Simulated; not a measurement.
Input, command and steps of a relaxation.

```yaml
crystal:
  lattice:
    - [4.0416538597, 7.0003498317, 6.6411715163]
    - [-8.0833077195, 0.0, 6.6411715163]
    - [4.0416538597, -7.0003498317, 6.6411715163]
  atoms:
    - { symbol: Al, position: [0.1668983735, 0.5002317068, 0.3335650401] }
    - { symbol: Al, position: [0.5002317068, 0.8335650401, 0.6668983735] }
    - { symbol: Al, position: [0.3335650401, 0.6668983735, 0.0002317068] }
    - { symbol: Al, position: [0.3335650401, 0.1668983735, 0.5002317068] }
    - { symbol: Al, position: [0.1668983735, 0.0002317068, 0.8335650401] }
    - { symbol: Al, position: [0.5002317068, 0.3335650401, 0.1668983735] }
    - { symbol: Al, position: [0.8335650401, 0.6668983735, 0.5002317068] }
    - { symbol: Al, position: [0.6668983735, 0.5002317068, 0.8335650401] }
    - { symbol: Al, position: [0.0002317068, 0.8335650401, 0.1668983735] }
    - { symbol: Al, position: [0.6668983735, 0.0002317068, 0.3335650401] }
    - { symbol: Al, position: [0.0002317068, 0.3335650401, 0.6668983735] }
    - { symbol: Al, position: [0.8335650401, 0.1668983735, 0.0002317068] }
    - { symbol: Al, position: [0.3335650401, 0.5002317068, 0.6668983735] }
    - { symbol: Al, position: [0.6668983735, 0.8335650401, 0.0002317068] }
    - { symbol: Al, position: [0.5002317068, 0.6668983735, 0.3335650401] }
    - { symbol: Al, position: [0.5002317068, 0.1668983735, 0.8335650401] }
    - { symbol: Al, position: [0.3335650401, 0.0002317068, 0.1668983735] }
    - { symbol: Al, position: [0.6668983735, 0.3335650401, 0.5002317068] }
    - { symbol: Al, position: [0.0002317068, 0.6668983735, 0.8335650401] }
    - { symbol: Al, position: [0.8335650401, 0.5002317068, 0.1668983735] }
    - { symbol: Al, position: [0.1668983735, 0.8335650401, 0.5002317068] }
    - { symbol: Al, position: [0.8335650401, 0.0002317068, 0.6668983735] }
    - { symbol: Al, position: [0.1668983735, 0.3335650401, 0.0002317068] }
    - { symbol: Al, position: [0.0002317068, 0.1668983735, 0.3335650401] }
    - { symbol: Al, position: [0.2917682932, 0.6251016265, 0.4584349599] }
    - { symbol: As, position: [0.6251016265, 0.9584349599, 0.7917682932] }
    - { symbol: As, position: [0.4584349599, 0.7917682932, 0.1251016265] }
    - { symbol: As, position: [0.4584349599, 0.2917682932, 0.6251016265] }
    - { symbol: As, position: [0.2917682932, 0.1251016265, 0.9584349599] }
    - { symbol: As, position: [0.6251016265, 0.4584349599, 0.2917682932] }
    - { symbol: As, position: [0.9584349599, 0.7917682932, 0.6251016265] }
    - { symbol: As, position: [0.7917682932, 0.6251016265, 0.9584349599] }
    - { symbol: As, position: [0.1251016265, 0.9584349599, 0.2917682932] }
    - { symbol: As, position: [0.7917682932, 0.1251016265, 0.4584349599] }
    - { symbol: As, position: [0.1251016265, 0.4584349599, 0.7917682932] }
    - { symbol: As, position: [0.9584349599, 0.2917682932, 0.1251016265] }
    - { symbol: As, position: [0.4584349599, 0.6251016265, 0.7917682932] }
    - { symbol: As, position: [0.7917682932, 0.9584349599, 0.1251016265] }
    - { symbol: As, position: [0.6251016265, 0.7917682932, 0.4584349599] }
    - { symbol: As, position: [0.6251016265, 0.2917682932, 0.9584349599] }
    - { symbol: As, position: [0.4584349599, 0.1251016265, 0.2917682932] }
    - { symbol: As, position: [0.7917682932, 0.4584349599, 0.6251016265] }
    - { symbol: As, position: [0.1251016265, 0.7917682932, 0.9584349599] }
    - { symbol: As, position: [0.9584349599, 0.6251016265, 0.2917682932] }
    - { symbol: As, position: [0.2917682932, 0.9584349599, 0.6251016265] }
    - { symbol: As, position: [0.9584349599, 0.1251016265, 0.7917682932] }
    - { symbol: As, position: [0.2917682932, 0.4584349599, 0.1251016265] }
    - { symbol: As, position: [0.1251016265, 0.2917682932, 0.4584349599] }
  host:
    lattice:
      - [4.0416538597, 0.0, 0.0]
      - [-2.0208269299, 3.5001749158, 0.0]
      - [0.0, 0.0, 6.6411715163]
    atoms:
      - { symbol: Al, position: [0.3333333333, 0.6666666667, 0.0006951204] }
      - { symbol: Al, position: [0.6666666667, 0.3333333333, 0.5006951204] }
      - { symbol: As, position: [0.3333333333, 0.6666666667, 0.3753048796] }
      - { symbol: As, position: [0.6666666667, 0.3333333333, 0.8753048796] }
basis:
  ecutwfc: 420
  xc_grid: 2
kpoints:
  mp_grid: { grid: [2, 2, 2], shift: [0.5, 0.5, 0.5] }
hamiltonian:
  xc: pbe
scf:
  occupations: { method: gaussian, width: 0.01 }
output:
  forces: true
  stress: false
  eigenvalues: true
  charged_corrections:
    defect_position: [0.29176829, 0.62510163, 0.45843496]
    epsilon: [[11.246, 0.0, 0.0], [0.0, 11.246, 0.0], [0.0, 0.0, 12.0316]]
  write_density: true
  write_potential: true
  elf: true
  volumetric_format: npy
relax:
  adjacent_minimum: "off"
  f_tol: 0.025
  max_steps: 45
```

```bash
dft run input.yaml --threads 4 --pin off --max-ram 6144MiB --backend cpu --events-out ev --progress --plain --runs-dir out
```

All numbers below come from DFT PBE, scalar-relativistic, plane waves, PAW.

The cell holds a point defect: Al on a As site (b), neutral.

Of 4 frames 4 are shown, positions in Å and forces in eV/Å; the SCF threshold varies from step to step.

```xyz
48
Lattice="4.0417 7.0003 6.6412 -8.0833 0.0000 6.6412 4.0417 -7.0003 6.6412" Properties=species:S:1:pos:R:3:forces:R:3 pbc="T T T" step=1 free_energy_over_end_meV_per_atom=3.87
Al   -2.0208   -1.1667    6.6458    0.0000    0.0000   -0.2841
Al   -2.0208   -1.1667   13.2870    0.0000    0.0000   -0.0268
Al   -4.0417    2.3335    6.6458    0.0247    0.0060   -0.0021
Al    2.0208   -1.1667    6.6458   -0.0072   -0.0244   -0.0021
Al    4.0417   -4.6669    6.6458    0.0161    0.0305    0.0008
Al    0.0000    2.3335    6.6458   -0.0296   -0.0335   -0.0086
Al    0.0000    2.3335   13.2870   -0.0175    0.0184   -0.0021
Al    2.0208   -1.1667   13.2870   -0.0345   -0.0013    0.0008
Al   -6.0625   -1.1667    6.6458    0.0438   -0.0089   -0.0086
Al    4.0417    2.3335    6.6458    0.0184   -0.0292    0.0008
Al    0.0000   -4.6669    6.6458   -0.0142    0.0424   -0.0086
Al    2.0208    5.8336    6.6458    0.0000    0.0000    0.0006
Al    0.0000   -2.3335    9.9664    0.4958   -0.2931    0.3748
Al   -4.0417    4.6669    9.9664    0.0230    0.0219    0.0437
Al   -2.0208    1.1667    9.9664    0.0059    0.5759    0.3748
Al    4.0417   -2.3335    9.9664    0.0075   -0.0309    0.0437
Al    2.0208    1.1667    3.3252    0.0191   -0.0106    0.0351
Al    2.0208    1.1667    9.9664   -0.0187   -0.0113    0.0351
Al   -2.0208   -5.8336    9.9664   -0.0004    0.0218    0.0351
Al    0.0000    4.6669    9.9664   -0.0591   -0.0036    0.0962
Al   -4.0417   -2.3335    9.9664   -0.5017   -0.2828    0.3748
Al    6.0625    1.1667    9.9664   -0.0305    0.0089    0.0437
Al   -2.0208    1.1667    3.3252    0.0264    0.0530    0.0962
Al    0.0000   -2.3335    3.3252    0.0327   -0.0493    0.0962
Al   -2.0208   -1.1667    9.1336    0.0000    0.0000   -0.3718
As   -2.0208   -1.1667   15.7748    0.0000    0.0000   -0.0380
As   -4.0417    2.3335    9.1336   -0.0625    0.0147   -0.0512
As    2.0208   -1.1667    9.1336    0.0440    0.0468   -0.0512
As    4.0417   -4.6669    9.1336   -0.0145    0.0033   -0.0264
As    0.0000    2.3335    9.1336    0.0640    0.0223   -0.0810
As    0.0000    2.3335   15.7748    0.0185   -0.0615   -0.0512
As    2.0208   -1.1667   15.7748    0.0044   -0.0142   -0.0264
As   -6.0625   -1.1667    9.1336   -0.0513    0.0443   -0.0810
As    4.0417    2.3335    9.1336    0.0101    0.0109   -0.0264
As    0.0000   -4.6669    9.1336   -0.0127   -0.0666   -0.0810
As    2.0208    5.8336    9.1336    0.0000    0.0000   -0.0586
As    0.0000   -2.3335   12.4542    0.0907   -0.0516    0.0777
As   -4.0417    4.6669   12.4542   -0.0022   -0.0009   -0.0138
As   -2.0208    1.1667   12.4542   -0.0007    0.1043    0.0777
As    4.0417   -2.3335   12.4542    0.0004    0.0024   -0.0138
As    2.0208    1.1667    5.8130   -0.0020    0.0111   -0.0005
As    2.0208    1.1667   12.4542    0.0106   -0.0038   -0.0005
As   -2.0208   -5.8336   12.4542   -0.0086   -0.0073   -0.0005
As    0.0000    4.6669   12.4542   -0.1019   -0.0510   -0.1848
As   -4.0417   -2.3335   12.4542   -0.0900   -0.0527    0.0777
As    6.0625    1.1667   12.4542    0.0019   -0.0015   -0.0138
As   -2.0208    1.1667    5.8130    0.0068    0.1137   -0.1848
As    0.0000   -2.3335    5.8130    0.0951   -0.0628   -0.1848
48
Lattice="4.0417 7.0003 6.6412 -8.0833 0.0000 6.6412 4.0417 -7.0003 6.6412" Properties=species:S:1:pos:R:3:forces:R:3 pbc="T T T" step=2 free_energy_over_end_meV_per_atom=0.80
Al   -2.0208   -1.1667    6.5790    0.0000    0.0000    0.2290
Al   -2.0208   -1.1667   13.2909    0.0000    0.0000   -0.0607
Al   -4.0324    2.3177    6.6546    0.0411   -0.0308    0.0066
Al    2.0025   -1.1669    6.6546   -0.0472   -0.0202    0.0066
Al    4.0460   -4.6804    6.6523    0.0150    0.0074    0.0197
Al   -0.0089    2.3305    6.6302   -0.0395   -0.0408   -0.0002
Al    0.0090    2.3494   13.2957    0.0062    0.0510    0.0066
Al    2.0303   -1.1562   13.2935   -0.0139    0.0093    0.0197
Al   -6.0555   -1.1730    6.6302    0.0550   -0.0138   -0.0002
Al    4.0278    2.3364    6.6523   -0.0011   -0.0167    0.0197
Al    0.0019   -4.6578    6.6302   -0.0156    0.0546   -0.0002
Al    2.0208    5.8336    6.6318    0.0000    0.0000    0.0058
Al    0.0511   -2.3684   10.0258    0.1027   -0.0603    0.1863
Al   -4.0395    4.6785    9.9732   -0.0038    0.0135   -0.0041
Al   -2.0161    1.2284   10.0258    0.0009    0.1191    0.1863
Al    4.0507   -2.3411    9.9732    0.0135   -0.0035   -0.0041
Al    2.0249    1.1627    3.3315   -0.0005   -0.0127    0.0206
Al    2.0153    1.1652    9.9727   -0.0108    0.0068    0.0206
Al   -2.0194   -5.8281    9.9727    0.0113    0.0059    0.0206
Al   -0.0070    4.6725    9.9413   -0.0327   -0.0039    0.0433
Al   -4.0974   -2.3602   10.0258   -0.1036   -0.0587    0.1863
Al    6.0513    1.1628    9.9732   -0.0098   -0.0100   -0.0041
Al   -2.0125    1.1700    3.3001    0.0130    0.0303    0.0433
Al   -0.0013   -2.3423    3.3001    0.0198   -0.0264    0.0433
Al   -2.0208   -1.1667    9.1129    0.0000    0.0000   -0.4094
As   -2.0208   -1.1667   15.7739    0.0000    0.0000    0.0297
As   -4.0492    2.3464    9.1401    0.0248   -0.0898   -0.0122
As    2.0358   -1.1667    9.1401   -0.0902    0.0234   -0.0122
As    4.0529   -4.6680    9.1315   -0.0062   -0.0146   -0.0145
As    0.0104    2.3415    9.1152   -0.0306   -0.0755   -0.0372
As   -0.0074    2.3205   15.7813    0.0653    0.0664   -0.0122
As    2.0161   -1.1564   15.7727    0.0158    0.0019   -0.0145
As   -6.0747   -1.1618    9.1152    0.0807    0.0112   -0.0372
As    4.0351    2.3242    9.1315   -0.0096    0.0127   -0.0145
As    0.0018   -4.6799    9.1152   -0.0500    0.0643   -0.0372
As    2.0208    5.8336    9.1116    0.0000    0.0000    0.0126
As    0.0190   -2.3459   12.5059   -0.0148    0.0007   -0.0748
As   -4.0411    4.6657   12.4541   -0.0103    0.0045   -0.0079
As   -2.0196    1.1894   12.5059    0.0068   -0.0132   -0.0748
As    4.0403   -2.3333   12.4541    0.0090    0.0067   -0.0079
As    2.0146    1.1640    5.8160    0.0338   -0.0090   -0.0186
As    2.0216    1.1735   12.4572   -0.0246   -0.0248   -0.0186
As   -2.0154   -5.8377   12.4572   -0.0091    0.0337   -0.0186
As   -0.0132    4.6596   12.4069   -0.0180   -0.0224   -0.0425
As   -4.0619   -2.3437   12.5059    0.0080    0.0125   -0.0748
As    6.0633    1.1678   12.4541    0.0013   -0.0112   -0.0079
As   -2.0205    1.1818    5.7657   -0.0104    0.0267   -0.0425
As    0.0129   -2.3412    5.7657    0.0284   -0.0044   -0.0425
48
Lattice="4.0417 7.0003 6.6412 -8.0833 0.0000 6.6412 4.0417 -7.0003 6.6412" Properties=species:S:1:pos:R:3:forces:R:3 pbc="T T T" step=3 free_energy_over_end_meV_per_atom=0.10
Al   -2.0208   -1.1667    6.5503    0.0000    0.0000    0.0957
Al   -2.0208   -1.1667   13.2970    0.0000    0.0000    0.0047
Al   -4.0212    2.3015    6.6654    0.0180   -0.0349    0.0077
Al    1.9830   -1.1684    6.6654   -0.0392    0.0018    0.0077
Al    4.0453   -4.6814    6.6587   -0.0075   -0.0276    0.0120
Al   -0.0176    2.3167    6.6133   -0.0099    0.0034   -0.0093
Al    0.0174    2.3671   13.3065    0.0212    0.0330    0.0077
Al    2.0316   -1.1563   13.2999    0.0276    0.0072    0.0120
Al   -6.0392   -1.1736    6.6133    0.0020   -0.0103   -0.0093
Al    4.0273    2.3375    6.6587   -0.0201    0.0203    0.0120
Al   -0.0057   -4.6433    6.6133    0.0079    0.0069   -0.0093
Al    2.0208    5.8336    6.6304    0.0000    0.0000    0.0120
Al    0.0529   -2.3742   10.0757   -0.0698    0.0370    0.0001
Al   -4.0374    4.6674    9.9700   -0.0174    0.0022   -0.0074
Al   -2.0120    1.2329   10.0757    0.0029   -0.0790    0.0001
Al    4.0400   -2.3374    9.9700    0.0106    0.0139   -0.0074
Al    2.0245    1.1538    3.3357   -0.0135   -0.0036   -0.0032
Al    2.0078    1.1700    9.9769    0.0036    0.0135   -0.0032
Al   -2.0115   -5.8240    9.9769    0.0098   -0.0099   -0.0032
Al   -0.0127    4.6555    9.9222    0.0118    0.0002   -0.0288
Al   -4.1034   -2.3589   10.0757    0.0669    0.0420    0.0001
Al    6.0599    1.1701    9.9700    0.0067   -0.0162   -0.0074
Al   -2.0244    1.1834    3.2810   -0.0057   -0.0103   -0.0288
Al    0.0162   -2.3388    3.2810   -0.0060    0.0101   -0.0288
Al   -2.0208   -1.1667    9.0530    0.0000    0.0000   -0.0384
As   -2.0208   -1.1667   15.7832    0.0000    0.0000    0.0007
As   -4.0406    2.3220    9.1499    0.0225   -0.0062    0.0043
As    2.0104   -1.1620    9.1499   -0.0166   -0.0164    0.0043
As    4.0546   -4.6685    9.1334    0.0102   -0.0082   -0.0074
As   -0.0022    2.3188    9.0973   -0.0222   -0.0150    0.0264
As    0.0093    2.3401   15.7911   -0.0059    0.0226    0.0043
As    2.0157   -1.1548   15.7745    0.0020    0.0129   -0.0074
As   -6.0487   -1.1613    9.0973    0.0241   -0.0118    0.0264
As    4.0338    2.3231    9.1334   -0.0122   -0.0047   -0.0074
As   -0.0116   -4.6576    9.0973   -0.0018    0.0267    0.0264
As    2.0208    5.8336    9.1114    0.0000    0.0000   -0.0116
As    0.0207   -2.3571   12.5370   -0.0373    0.0208   -0.0577
As   -4.0376    4.6670   12.4518    0.0011   -0.0070    0.0100
As   -2.0107    1.1965   12.5370    0.0007   -0.0427   -0.0577
As    4.0398   -2.3370   12.4518   -0.0066    0.0025    0.0100
As    2.0201    1.1585    5.8172    0.0067   -0.0088   -0.0066
As    2.0141    1.1714   12.4584   -0.0109   -0.0014   -0.0066
As   -2.0134   -5.8301   12.4584    0.0043    0.0101   -0.0066
As   -0.0118    4.6550   12.3759    0.0128   -0.0120    0.0390
As   -4.0725   -2.3396   12.5370    0.0367    0.0219   -0.0577
As    6.0603    1.1701   12.4518    0.0055    0.0045    0.0100
As   -2.0252    1.1829    5.7348   -0.0168   -0.0051    0.0390
As    0.0162   -2.3377    5.7348    0.0040    0.0171    0.0390
48
Lattice="4.0417 7.0003 6.6412 -8.0833 0.0000 6.6412 4.0417 -7.0003 6.6412" Properties=species:S:1:pos:R:3:forces:R:3 pbc="T T T" step=4 free_energy_over_end_meV_per_atom=0.00
Al   -2.0208   -1.1667    6.5491    0.0000    0.0000    0.0219
Al   -2.0208   -1.1667   13.2997    0.0000    0.0000    0.0070
Al   -4.0192    2.3002    6.6685   -0.0020   -0.0090    0.0001
Al    1.9808   -1.1696    6.6685   -0.0068    0.0062    0.0001
Al    4.0469   -4.6823    6.6584    0.0050   -0.0069    0.0001
Al   -0.0209    2.3156    6.6145    0.0038   -0.0042    0.0001
Al    0.0176    2.3696   13.3096    0.0088    0.0028    0.0001
Al    2.0315   -1.1545   13.2996    0.0035    0.0078    0.0001
Al   -6.0366   -1.1759    6.6145    0.0017    0.0053    0.0001
Al    4.0258    2.3366    6.6584   -0.0085   -0.0009    0.0001
Al   -0.0050   -4.6399    6.6145   -0.0055   -0.0012    0.0001
Al    2.0208    5.8336    6.6283    0.0000    0.0000    0.0001
Al    0.0378   -2.3645   10.0770   -0.0157    0.0078    0.0031
Al   -4.0381    4.6663    9.9699    0.0027   -0.0036    0.0015
Al   -2.0129    1.2150   10.0770    0.0011   -0.0175    0.0031
Al    4.0393   -2.3362    9.9699   -0.0045   -0.0005    0.0015
Al    2.0253    1.1518    3.3355   -0.0066   -0.0008   -0.0047
Al    2.0057    1.1703    9.9767    0.0027    0.0061   -0.0047
Al   -2.0101   -5.8223    9.9767    0.0040   -0.0054   -0.0047
Al   -0.0119    4.6538    9.9180   -0.0025   -0.0048   -0.0031
Al   -4.0874   -2.3507   10.0770    0.0146    0.0097    0.0031
Al    6.0612    1.1701    9.9699    0.0018    0.0042    0.0015
Al   -2.0263    1.1836    3.2768   -0.0029    0.0046   -0.0031
Al    0.0173   -2.3372    3.2768    0.0054    0.0002   -0.0031
Al   -2.0208   -1.1667    9.0402    0.0000    0.0000   -0.0104
As   -2.0208   -1.1667   15.7845    0.0000    0.0000    0.0035
As   -4.0352    2.3181    9.1534   -0.0009    0.0025   -0.0039
As    2.0043   -1.1647    9.1534    0.0026   -0.0005   -0.0039
As    4.0562   -4.6692    9.1327    0.0014   -0.0016   -0.0014
As   -0.0096    2.3131    9.1011    0.0017   -0.0006   -0.0026
As    0.0100    2.3467   15.7946   -0.0017   -0.0020   -0.0039
As    2.0155   -1.1530   15.7738    0.0007    0.0020   -0.0014
As   -6.0401   -1.1649    9.1011   -0.0004    0.0018   -0.0026
As    4.0324    2.3220    9.1327   -0.0021   -0.0004   -0.0014
As   -0.0128   -4.6484    9.1011   -0.0013   -0.0012   -0.0026
As    2.0208    5.8336    9.1071    0.0000    0.0000    0.0051
As    0.0168   -2.3556   12.5342   -0.0066    0.0044   -0.0080
As   -4.0364    4.6658   12.4530   -0.0013    0.0012    0.0000
As   -2.0101    1.1923   12.5342   -0.0005   -0.0080   -0.0080
As    4.0381   -2.3375   12.4530    0.0017    0.0005    0.0000
As    2.0182    1.1565    5.8172    0.0024    0.0049    0.0009
As    2.0133    1.1741   12.4584    0.0031   -0.0045    0.0009
As   -2.0107   -5.8308   12.4584   -0.0055   -0.0004    0.0009
As   -0.0097    4.6532   12.3755    0.0040    0.0023    0.0090
As   -4.0692   -2.3369   12.5342    0.0072    0.0035   -0.0080
As    6.0608    1.1718   12.4530   -0.0004   -0.0017    0.0000
As   -2.0278    1.1819    5.7343    0.0000   -0.0046    0.0090
As    0.0167   -2.3350    5.7343   -0.0040    0.0023    0.0090
```

Time: 3.6 min on 4 threads of Arm Neoverse V1 (shared host), peak memory 2.8 GiB.